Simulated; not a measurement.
**GeS2: a line through an energy map**

How does the energy of GeS₂ (P4_2/nmc, No. 137; 6 atoms in the cell) vary with equal normal strain along x and y, at amplitude of mode 4 (42 cm⁻¹) = 0.000 Å?

Computed with an electronic-structure code (DFT PBE+D3(BJ), scalar-relativistic, plane waves, PAW, unless a step's input says otherwise).

10 further runs of the same task are left out: 10 set aside as unsound or not needed.

## 1. The starting structure

The structure is tetragonal, space group P4_2/nmc (No. 137). The conventional cell has a = 3.486 Å, b = 3.486 Å, c = 10.843 Å, α = 90.00°, β = 90.00°, γ = 90.00°. Ge (site symmetry -4m2) has 4 S at 2.25 Å as nearest neighbours. Around S (site symmetry 2mm) lie 2 Ge at 2.25 Å.

Structure file:

```xyz
6
Lattice="3.4858 0.0000 0.0000 0.0000 3.4858 0.0000 0.0000 0.0000 10.8433" Properties=species:S:1:pos:R:3 pbc="T T T"
Ge    0.0000    0.0000    5.4216
Ge    1.7429    1.7429    0.0000
S     0.0000    1.7429    9.4191
S     0.0000    1.7429    3.9975
S     1.7429    0.0000    6.8458
S     1.7429    0.0000    1.4242
```

It goes back to an entry of the Materials Project, which need not be the stable form.

It is the result of an earlier relaxation at this level (volume 21.96 Å³/atom; gap on the mesh: 1.05 eV).

## 2. The scan

The energy is mapped over a normal mode and a strain (zone-centre modes of the cell shown) (x along [1 0 0], y along [0 1 0], z along [0 0 1] of the conventional cell).

- amplitude of mode 4 (42 cm⁻¹), largest displacement in the unstrained cell: 11 values from −0.528 to 0.528 Å
- equal normal strain along x and y: 7 values from −4.00 to 4.00 %

Nothing else is relaxed (the pattern is fixed in fractional coordinates). Energies count from the relaxed high-symmetry cell. Points are written as (first, second).

The modes come from a phonon run on the reference cell, made beforehand.

The patterns, per unit of each coordinate (Å):

```tsv
atom	x1	y1	z1
Ge1	1.000	0.000	0.000
Ge2	-1.000	0.000	0.000
S3	-0.930	0.000	0.000
S4	0.872	0.000	0.000
S5	0.930	0.000	0.000
S6	-0.872	0.000	0.000
```

## 3. Point (0.000 Å, −4.00 %)

The input, input.yaml:

```yaml
crystal:
  lattice:
    - [3.3463644245, 0.0, 0.0]
    - [0.0, 3.3463644245, 0.0]
    - [0.0, 0.0, 10.8432944529]
  atoms:
    - { symbol: Ge, position: [0.0, 0.0, 0.5] }
    - { symbol: Ge, position: [0.5, 0.5, 0.0] }
    - { symbol: S, position: [0.0, 0.5, 0.868658109] }
    - { symbol: S, position: [0.0, 0.5, 0.368658109] }
    - { symbol: S, position: [0.5, 0.0, 0.631341891] }
    - { symbol: S, position: [0.5, 0.0, 0.131341891] }
basis:
  ecutwfc: 420
kpoints:
  mp_grid: { grid: [8, 8, 4] }
hamiltonian:
  xc: pbe
  dispersion: d3bj
scf:
  occupations: { method: gaussian, width: 0.05 }
output:
  forces: true
  stress: true
  eigenvalues: true
```

The run is started by

```
dft run input.yaml --threads 2 --pin off --max-ram 4096MiB --backend cpu --events-out ev --progress --plain --runs-dir out
```

Output, cut to the lines that bear on the results:

```text
Warning: RAYON_NUM_THREADS=2 ignored (pool sized by the plan → 2); use --threads N
[...]
Pseudopotentials: kind: paw
Pseudopotential: Ge, paw, valence charge 14, recommended cutoff 420 eV (normal), Ge.paw
Pseudopotential: S, paw, valence charge 6, recommended cutoff 420 eV (normal), S.paw
Functional definition: PBE
[...]
Crystal: 6 atoms, lattice volume = 121.425 Å³
Basis set: ecut = 420 eV, 2365 PW (Γ), exchange–correlation on 48×48×150 points (8 copies of the dense FFT grid, shifted against one another)
Bands: 32, of which v1, the nominal top of the filled ones, is band 26 counted from 1 (25 counted from 0)
Symmetry: 16 space group operations
Space group: P42/nmc (ITA 137), of the structure as read, at distance tolerance 5.0e-5 Å
k-points: 45 of 256
[...]
SCF iter   1: F=—  HF=-12201.271353 eV  |F-HF|=—  |Δ(HF+E_count)|=         —  Δρ=1.11e-3  dr2=8.42e-4  ethr=1.77e-3  ⟨swp⟩=6.3  Hψ=6455  notcnv=0
[...]
SCF iter   6: F=-12201.268818 eV  HF=-12201.268818 eV  |F-HF|=4.86e-8  |Δ(HF+E_count)|=   6.50e-7  Δρ=4.57e-6  dr2=3.26e-8  ethr=1.92e-10  ⟨swp⟩=5.8  Hψ=6484  notcnv=0
[...]
SCF converged after 6 iterations
Free energy (F): -12201.268818 eV
[...]
E sigma→0 (E₀):  -12201.268818 eV
Fermi energy:    7.670559 eV
[...]
--- Forces (eV/Å), atoms counted from 1 ---
  atom   1  Ge     0.00000000     0.00000000    -0.00000000
  atom   2  Ge     0.00000000     0.00000000    -0.00000000
  atom   3  S     -0.00000000     0.00000000    -0.54023810
  atom   4  S      0.00000000     0.00000000    -0.54023810
  atom   5  S     -0.00000000     0.00000000     0.54023810
  atom   6  S      0.00000000     0.00000000     0.54023810
[...]
--- Stress (GPa, compression-positive) ---
        7.967775       0.000000       0.000000
        0.000000       7.967775       0.000000
        0.000000       0.000000       4.924948
  P = ⅓ Tr σ = 6.9535 GPa (69.535 kbar)
--- Band table (eV; the first three rows and the last of 45) ---
[...]
```

Wall time 3.7 s (2 threads of Arm Neoverse V2, shared host); peak memory 0.44 GiB.

Energy on the map's scale: 239 meV.

## 4. Point (0.000 Å, −1.33 %)

Edit input.yaml of step 3 so:

```diff
@@ -2,4 +2,4 @@
   lattice:
-    - [3.3463644245, 0.0, 0.0]
-    - [0.0, 3.3463644245, 0.0]
+    - [3.439435185, 0.0, 0.0]
+    - [0.0, 3.439435185, 0.0]
     - [0.0, 0.0, 10.8432944529]
```

The run is started by

```
dft run input.yaml --threads 2 --pin off --max-ram 4096MiB --backend cpu --events-out ev --progress --plain --runs-dir out
```

Output, cut to the lines that bear on the results:

```text
Warning: RAYON_NUM_THREADS=2 ignored (pool sized by the plan → 2); use --threads N
[...]
[... 4 set-up lines as earlier in the session ...]
[...]
Crystal: 6 atoms, lattice volume = 128.273 Å³
Basis set: ecut = 420 eV, 2505 PW (Γ), exchange–correlation on 48×48×150 points (8 copies of the dense FFT grid, shifted against one another)
Bands: 32, of which v1, the nominal top of the filled ones, is band 26 counted from 1 (25 counted from 0)
[... 2 set-up lines as earlier in the session ...]
k-points: 45 of 256
[...]
SCF iter   1: F=—  HF=-12201.484537 eV  |F-HF|=—  |Δ(HF+E_count)|=         —  Δρ=1.08e-3  dr2=7.79e-4  ethr=1.77e-3  ⟨swp⟩=6.3  Hψ=6395  notcnv=0
[...]
SCF iter   6: F=-12201.483187 eV  HF=-12201.483187 eV  |F-HF|=4.09e-8  |Δ(HF+E_count)|=   4.50e-7  Δρ=3.94e-6  dr2=2.63e-8  ethr=1.92e-10  ⟨swp⟩=5.8  Hψ=6465  notcnv=0
[...]
SCF converged after 6 iterations
Free energy (F): -12201.483187 eV
[...]
E sigma→0 (E₀):  -12201.483187 eV
Fermi energy:    6.735798 eV
[...]
--- Forces (eV/Å), atoms counted from 1 ---
  atom   1  Ge     0.00000000     0.00000000     0.00000000
  atom   2  Ge     0.00000000     0.00000000     0.00000000
  atom   3  S     -0.00000000     0.00000000    -0.15996359
  atom   4  S      0.00000000     0.00000000    -0.15996359
  atom   5  S      0.00000000     0.00000000     0.15996359
  atom   6  S      0.00000000     0.00000000     0.15996359
[...]
--- Stress (GPa, compression-positive) ---
        2.328157       0.000000       0.000000
        0.000000       2.328157       0.000000
        0.000000       0.000000       1.409797
  P = ⅓ Tr σ = 2.0220 GPa (20.220 kbar)
--- Band table (eV; the first three rows and the last of 45) ---
[...]
```

Wall time 3.7 s (2 threads of Arm Neoverse V2, shared host); peak memory 0.45 GiB.

On the map this point reads 25 meV.

## 5. Grid point (0.000 Å, 1.33 %)

Edit input.yaml of step 4 so:

```diff
@@ -2,4 +2,4 @@
   lattice:
-    - [3.439435185, 0.0, 0.0]
-    - [0.0, 3.439435185, 0.0]
+    - [3.532157366, 0.0, 0.0]
+    - [0.0, 3.532157366, 0.0]
     - [0.0, 0.0, 10.8432944529]
```

The run is started by

```
dft run input.yaml --threads 2 --pin off --max-ram 4096MiB --backend cpu --events-out ev --progress --plain --runs-dir out
```

Output, cut to the lines that bear on the results:

```text
Warning: RAYON_NUM_THREADS=2 ignored (pool sized by the plan → 2); use --threads N
[...]
[... 4 set-up lines as earlier in the session ...]
[...]
Crystal: 6 atoms, lattice volume = 135.282 Å³
Basis set: ecut = 420 eV, 2625 PW (Γ), exchange–correlation on 48×48×150 points (8 copies of the dense FFT grid, shifted against one another)
Bands: 32, of which v1, the nominal top of the filled ones, is band 26 counted from 1 (25 counted from 0)
[... 1 set-up line as earlier in the session ...]
Space group: P42/nmc (ITA 137), of the structure as read, at distance tolerance 5.1e-5 Å
k-points: 45 of 256
[...]
SCF iter   1: F=—  HF=-12201.486248 eV  |F-HF|=—  |Δ(HF+E_count)|=         —  Δρ=1.16e-3  dr2=9.37e-4  ethr=1.77e-3  ⟨swp⟩=6.4  Hψ=6350  notcnv=0
[...]
SCF iter   6: F=-12201.485503 eV  HF=-12201.485503 eV  |F-HF|=4.50e-8  |Δ(HF+E_count)|=   8.32e-7  Δρ=3.48e-6  dr2=2.15e-8  ethr=1.92e-10  ⟨swp⟩=5.6  Hψ=6389  notcnv=0
[...]
SCF converged after 6 iterations
Free energy (F): -12201.485503 eV
[...]
E sigma→0 (E₀):  -12201.485503 eV
Fermi energy:    5.885056 eV
[...]
--- Forces (eV/Å), atoms counted from 1 ---
  atom   1  Ge     0.00000000     0.00000000     0.00000000
  atom   2  Ge     0.00000000     0.00000000     0.00000000
  atom   3  S     -0.00000000     0.00000000     0.14418751
  atom   4  S      0.00000000     0.00000000     0.14418751
  atom   5  S     -0.00000000     0.00000000    -0.14418751
  atom   6  S      0.00000000     0.00000000    -0.14418751
[...]
--- Stress (GPa, compression-positive) ---
       -2.012417       0.000000       0.000000
        0.000000      -2.012417       0.000000
        0.000000       0.000000      -1.227167
  P = ⅓ Tr σ = -1.7507 GPa (-17.507 kbar)
--- Band table (eV; the first three rows and the last of 45) ---
[...]
```

Wall time 4.1 s (2 threads of Arm Neoverse V2, shared host); peak memory 0.45 GiB.

Energy on the map's scale: 23 meV.

## 6. Point (0.000 Å, 2.67 %)

Edit input.yaml of step 5 so:

```diff
@@ -2,4 +2,4 @@
   lattice:
-    - [3.532157366, 0.0, 0.0]
-    - [0.0, 3.532157366, 0.0]
+    - [3.5788670361, 0.0, 0.0]
+    - [0.0, 3.5788670361, 0.0]
     - [0.0, 0.0, 10.8432944529]
```

The run is started by

```
dft run input.yaml --threads 2 --pin off --max-ram 4096MiB --backend cpu --events-out ev --progress --plain --runs-dir out
```

Output, cut to the lines that bear on the results:

```text
Warning: RAYON_NUM_THREADS=2 ignored (pool sized by the plan → 2); use --threads N
[...]
[... 4 set-up lines as earlier in the session ...]
[...]
Crystal: 6 atoms, lattice volume = 138.884 Å³
Basis set: ecut = 420 eV, 2689 PW (Γ), exchange–correlation on 48×48×150 points (8 copies of the dense FFT grid, shifted against one another)
Bands: 32, of which v1, the nominal top of the filled ones, is band 26 counted from 1 (25 counted from 0)
[... 1 set-up line as earlier in the session ...]
Space group: P42/nmc (ITA 137), of the structure as read, at distance tolerance 5.2e-5 Å
k-points: 45 of 256
[...]
SCF iter   1: F=—  HF=-12201.420355 eV  |F-HF|=—  |Δ(HF+E_count)|=         —  Δρ=1.23e-3  dr2=1.14e-3  ethr=1.77e-3  ⟨swp⟩=6.4  Hψ=6384  notcnv=0
[...]
SCF iter   6: F=-12201.419703 eV  HF=-12201.419703 eV  |F-HF|=5.62e-9  |Δ(HF+E_count)|=   1.10e-6  Δρ=5.76e-6  dr2=3.92e-8  ethr=1.92e-10  ⟨swp⟩=5.5  Hψ=6540  notcnv=0
[...]
SCF converged after 6 iterations
Free energy (F): -12201.419703 eV
[...]
E sigma→0 (E₀):  -12201.419703 eV
Fermi energy:    5.485190 eV
[...]
--- Forces (eV/Å), atoms counted from 1 ---
  atom   1  Ge     0.00000000     0.00000000    -0.00000000
  atom   2  Ge    -0.00000000     0.00000000     0.00000000
  atom   3  S      0.00000000     0.00000000     0.27273046
  atom   4  S     -0.00000000     0.00000000     0.27273046
  atom   5  S     -0.00000000     0.00000000    -0.27273046
  atom   6  S      0.00000000     0.00000000    -0.27273046
[...]
--- Stress (GPa, compression-positive) ---
       -3.796451       0.000000      -0.000000
        0.000000      -3.796451       0.000000
       -0.000000       0.000000      -2.286493
  P = ⅓ Tr σ = -3.2931 GPa (-32.931 kbar)
--- Band table (eV; the first three rows and the last of 45) ---
[...]
```

Wall time 4.2 s (2 threads of Arm Neoverse V2, shared host); peak memory 0.46 GiB.

On the map this point reads 88 meV.

## 7. Grid point (0.000 Å, 4.00 %)

Edit input.yaml of step 6 so:

```diff
@@ -2,4 +2,4 @@
   lattice:
-    - [3.5788670361, 0.0, 0.0]
-    - [0.0, 3.5788670361, 0.0]
+    - [3.6252281265, 0.0, 0.0]
+    - [0.0, 3.6252281265, 0.0]
     - [0.0, 0.0, 10.8432944529]
```

The run is started by

```
dft run input.yaml --threads 2 --pin off --max-ram 4096MiB --backend cpu --events-out ev --progress --plain --runs-dir out
```

Output, cut to the lines that bear on the results:

```text
Warning: RAYON_NUM_THREADS=2 ignored (pool sized by the plan → 2); use --threads N
[...]
[... 4 set-up lines as earlier in the session ...]
[...]
Crystal: 6 atoms, lattice volume = 142.506 Å³
Basis set: ecut = 420 eV, 2765 PW (Γ), exchange–correlation on 50×50×150 points (8 copies of the dense FFT grid, shifted against one another)
Bands: 32, of which v1, the nominal top of the filled ones, is band 26 counted from 1 (25 counted from 0)
[... 2 set-up lines as earlier in the session ...]
k-points: 45 of 256
[...]
SCF iter   1: F=—  HF=-12201.316726 eV  |F-HF|=—  |Δ(HF+E_count)|=         —  Δρ=1.34e-3  dr2=1.50e-3  ethr=1.77e-3  ⟨swp⟩=6.4  Hψ=6376  notcnv=0
[...]
SCF iter   6: F=-12201.316021 eV  HF=-12201.316021 eV  |F-HF|=2.01e-8  |Δ(HF+E_count)|=   1.16e-6  Δρ=6.12e-6  dr2=3.97e-8  ethr=1.92e-10  ⟨swp⟩=5.6  Hψ=6518  notcnv=0
[...]
SCF converged after 6 iterations
Free energy (F): -12201.316021 eV
[...]
E sigma→0 (E₀):  -12201.316021 eV
Fermi energy:    5.106462 eV
[...]
--- Forces (eV/Å), atoms counted from 1 ---
  atom   1  Ge     0.00000000     0.00000000    -0.00000000
  atom   2  Ge    -0.00000000     0.00000000     0.00000000
  atom   3  S      0.00000000     0.00000000     0.38569468
  atom   4  S     -0.00000000     0.00000000     0.38569468
  atom   5  S     -0.00000000     0.00000000    -0.38569468
  atom   6  S      0.00000000     0.00000000    -0.38569468
[...]
--- Stress (GPa, compression-positive) ---
       -5.336901       0.000000      -0.000000
        0.000000      -5.336901       0.000000
       -0.000000       0.000000      -3.186040
  P = ⅓ Tr σ = -4.6199 GPa (-46.199 kbar)
--- Band table (eV; the first three rows and the last of 45) ---
[...]
```

Wall time 4.9 s (2 threads of Arm Neoverse V2, shared host); peak memory 0.47 GiB.

On the map this point reads 192 meV.

## 8. The line in numbers

```
equal normal strain along x and y (%)  step  energy (meV)  slope (meV per %)  pressure (GPa)  band gap on the k-mesh (eV)  largest force on an atom (eV/Å)
                                −4.00     3           239               −126             7.0                         1.47                             0.54
                                −2.67     –           103                −80             4.3                         1.33                             0.34
                                −1.33     4            25                −38             2.0                         1.19                             0.16
                                 0.00     –             0                  0             0.0                         1.05                             0.00
                                 1.33     5            23                 34            −1.8                         0.92                             0.14
                                 2.67     6            88                 64            −3.3                         0.79                             0.27
                                 4.00     7           192                 91            −4.6                         0.67                             0.39
```

Energies count from the relaxed high-symmetry cell. Rows without a step come from runs not printed here or follow by symmetry. Slopes come from the forces (and the stress, where the cell changes), not from differences of energies.

In words: Along the line the energy is lowest at 0.00 %, 0 meV from the zero. Energies and slopes round the minimum, fitted together, put the minimum at 0.007 %, with a curvature of about 27 meV per %². The highest point computed, at −4.00 %, lies 239 meV above the lowest. This is one cut through a surface in two coordinates; it holds the lowest point sampled, which need not be a minimum.

The gaps are Kohn-Sham values of a semilocal functional, not quasiparticle or optical gaps. Such gaps usually fall short of the measured ones.
